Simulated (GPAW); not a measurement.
Si2Ni:

```
CELL_PARAMETERS angstrom
0.00000 2.70300 2.70300
2.70300 0.00000 2.70300
2.70300 2.70300 0.00000
ATOMIC_POSITIONS crystal
Ni 0.00000 0.00000 0.00000
Si 0.75000 0.75000 0.75000
Si 0.25000 0.25000 0.25000
```

| Quantity | Value |
| --- | --- |
| Program | GPAW 26.7.0 |
| Task | relaxation of cell and atoms |
| Functional | PBEsol |
| Dispersion | D3(BJ) |
| Potentials or basis | PAW data sets generated in the run's folder for this functional |
| Cutoff | 600 eV |
| Basis | pw |
| k mesh | 7 × 7 × 7 |
| Occupations | fermi-dirac, width 0.05 eV |
| Spin | collinear spin, ferromagnetic start |
| Starting moments | [1.0, 0.0, 0.0] μB |

At the start: pressure -4.9 GPa; volume 13.17 Å³/atom.

Task: Where does the relaxation end?

Result: Over 3 steps the energy falls by 6.0 meV/atom and the volume is 12.77 Å³/atom (-3.0 %); space group Fm-3m (No. 225, to 0.05 Å); moment 0.00 μB per cell.

Step by step:
| step | energy change (eV) | largest force (eV/Å) | pressure (GPa) | volume (Å³) |
| --- | --- | --- | --- | --- |
| 1 | 0.0000 | 0.0000 | -4.94 | 39.50 |
| 2 | -0.0064 | 0.0000 | -4.03 | 39.27 |
| 3 | -0.0181 | 0.0000 | 0.17 | 38.31 |

Final structure:
```yaml
crystal:
  lattice:
    - [0.00000, 2.67560, 2.67560]
    - [2.67560, 0.00000, 2.67560]
    - [2.67560, 2.67560, 0.00000]
  atoms:
    - { symbol: Ni, position: [0.00000, 0.00000, 0.00000] }
    - { symbol: Si, position: [0.75000, 0.75000, 0.75000] }
    - { symbol: Si, position: [0.25000, 0.25000, 0.25000] }
```

Caveat: each step starts from the last one's moments, so a moment once lost doesn't come back; the stock nickel data set gives pressures a few GPa off other programs; the real-space grid changes only in steps as the cell moves; pairwise dispersion overbinds metals, which lowers pressure and volume.

Time and hardware: the PBEsol+D3(BJ) cell relaxation behind this (3 atoms in its input) took 2.9 min (wall time) on one thread of Arm Neoverse N1. The host was shared with other jobs.
